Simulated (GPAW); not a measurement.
Here is a GPAW 26.7.0 calculation.

Contents of run.py:

```python
from ase import Atoms
from ase.filters import FrechetCellFilter
from ase.io import write
from ase.optimize import BFGS
from ase.units import GPa
from gpaw import GPAW, PW, setup_paths

setup_paths.insert(0, '.')

atoms = Atoms(['Si', 'Si', 'Si', 'Si'],
              cell=[[3.8313174605, 0.0, 0.0],
                    [-1.9156587303, 3.3180182508, 0.0],
                    [0.0, 0.0, 6.3326220002]],
              scaled_positions=[[0.6666666667, 0.3333333333, 0.9369905],
                                [0.3333333333, 0.6666666667, 0.4369905],
                                [0.6666666667, 0.3333333333, 0.5630095],
                                [0.3333333333, 0.6666666667, 0.0630095]],
              pbc=True)

calc = GPAW(mode=PW(600),
            xc='PBEsol',
            kpts={'size': (7, 7, 4), 'gamma': True},
            occupations={'name': 'fermi-dirac', 'width': 0.05},
            nbands=18,
            convergence={'density': 1e-05, 'forces': 0.0001},
            maxiter=150,
            txt='gpaw.txt')
atoms.calc = calc
opt = BFGS(FrechetCellFilter(atoms, scalar_pressure=5 * GPa), trajectory='relax.traj', logfile='-')
done = opt.run(fmax=0.02, steps=60)
calc.write('gs.gpw')
write('result.traj', atoms)
print('Converged:', done)
print('Cell:', atoms.cell.cellpar().round(4))
print('Volume:', round(atoms.get_volume(), 4))
print(atoms.get_scaled_positions().round(5))
```

Potentials or basis: PAW data sets generated in the run's folder for this functional, pw.

Launch:

```bash
$ gpaw-setup -f PBEsol Si
$ OMP_NUM_THREADS=1 python run.py
```

(1) Predict the space group after relaxing (to 0.05 Å).

(2) Predict the band gap on the k mesh.

(3) What does it give for the relaxed cell?

(4) What does it give for the relaxed volume?

Results:

(1) P6_3/mmc (No. 194).

(2) 0.26 eV, indirect (least direct gap 1.08 eV).

(3) a = 3.769 Å, b = 3.769 Å, c = 6.227 Å, α = 90.00°, β = 90.00°, γ = 120.00°.

(4) 19.15 Å³/atom.

Caveat: the real-space grid changes only in steps as the cell moves; an odd mesh through Γ misses points on the zone boundary, where band edges often lie.

Timing: the PBEsol cell relaxation behind this (4 atoms in its input) took 2.2 min on one thread of Arm Neoverse N1. The host was shared with other jobs, which can slow a run.
